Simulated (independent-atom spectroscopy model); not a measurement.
# K₂ZnBr₄: X-ray fluorescence

Material: K₂ZnBr₄, density 3.305 g/cm³ (from a cell in the Crystallography Open Database). Calculated with the Sherman equation for a thick sample under monochromatic light: primary fluorescence only, ideal detector. Only a fixed set of main lines is modelled (Kα, Kβ; from Sc Lℓ, Lη, Lα, Lβ1-4,6,15, Lγ1-3; from Gd Mα and Mβ, which are rough), and Siegbahn partners within 80 eV are merged at their weighted mean. Lines under 1 keV or 0.3 % are left out.

Conditions: 22.163 keV photons, incidence 30°, take-off 60° from the surface.

| energy (keV) | assignment | relative intensity | depth (μm) |
| --- | --- | --- | --- |
| 8.631 | Zn Kα1,2 | 9.2 | 19 |
| 9.572 | Zn Kβ1,3 | 1.5 | 23 |
| 11.908 | Br Kα1,2 | 100.0 | 24 |
| 13.290 | Br Kβ1,3 | 17.3 | 28 |
| 13.469 | Br Kβ2 | 1.3 | 28 |

The depth is the 1/e sampling depth of each line in this geometry.

Q: How do the shares of the listed intensity compare with the atomic fractions?

A: Br: 91.8 % of the intensity, 57.1 % of the atoms; Zn: 8.2 % of the intensity, 14.3 % of the atoms. Excitation, fluorescence yield and absorption in the matrix differ from line to line. No peak is listed for K (not excited, outside the range or under the cut).
